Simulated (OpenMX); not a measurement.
The system is MoW.

```
W Mo
1.0
     1.57928   -2.23430    0.00000
     1.57928    2.23430    0.00000
     0.00000    0.00000    4.48659
W Mo
1 1
Direct
  0.50000 0.50000 0.50000
  0.00000 0.00000 0.00000
```

The cell comes from a database or a generator and needn't be the stable form of this composition.

```yaml
Program: OpenMX 3.8.5
Task: single point
Functional: PBE
Potentials_or_basis: OpenMX 2013 PBE set, W7.0-s3p2d2f1, Mo7.0-s3p2d2, grid cutoff 400 Ry
k_mesh: 11 × 11 × 7
Occupations: fermi-dirac, width 0.05 eV
Spin: no spin polarisation
```

On this cell: pressure 4.9 GPa; largest force under 0.003 eV/Å; band gap on the k mesh none (metal or under the smearing width).

The same run follows on a disturbed copy (atoms moved at random, drawn with an rms of 0.05 Å):

```
W Mo
1.0
     1.57928   -2.23430    0.00000
     1.57928    2.23430    0.00000
     0.00000    0.00000    4.48659
W Mo
1 1
Direct
  0.50761 0.51712 0.50637
  0.00711 0.00345 0.01141
```

What changes?

The energy (extrapolated to zero smearing) moves by +4.4 meV/atom; pressure 5.0 GPa; largest force 0.432 eV/Å; band gap on the k mesh none (metal or under the smearing width).

Forces on the atoms (eV/Å):
```
W   -0.121 -0.213  0.355
Mo   0.121  0.216 -0.351
```

Caveats: the basis of atomic orbitals isn't converged, which shifts pressures, moduli and gaps.

Run times: of two timed runs behind this (PBE single point; inputs of 2 atoms), the shorter took 5.1 min of wall time and the longer 6.6 min, on one thread of Intel Xeon 6975P-C (Granite Rapids). Launch command: `openmx MoW.dat -nt 1 > MoW.std`. The hosts were shared with other jobs.
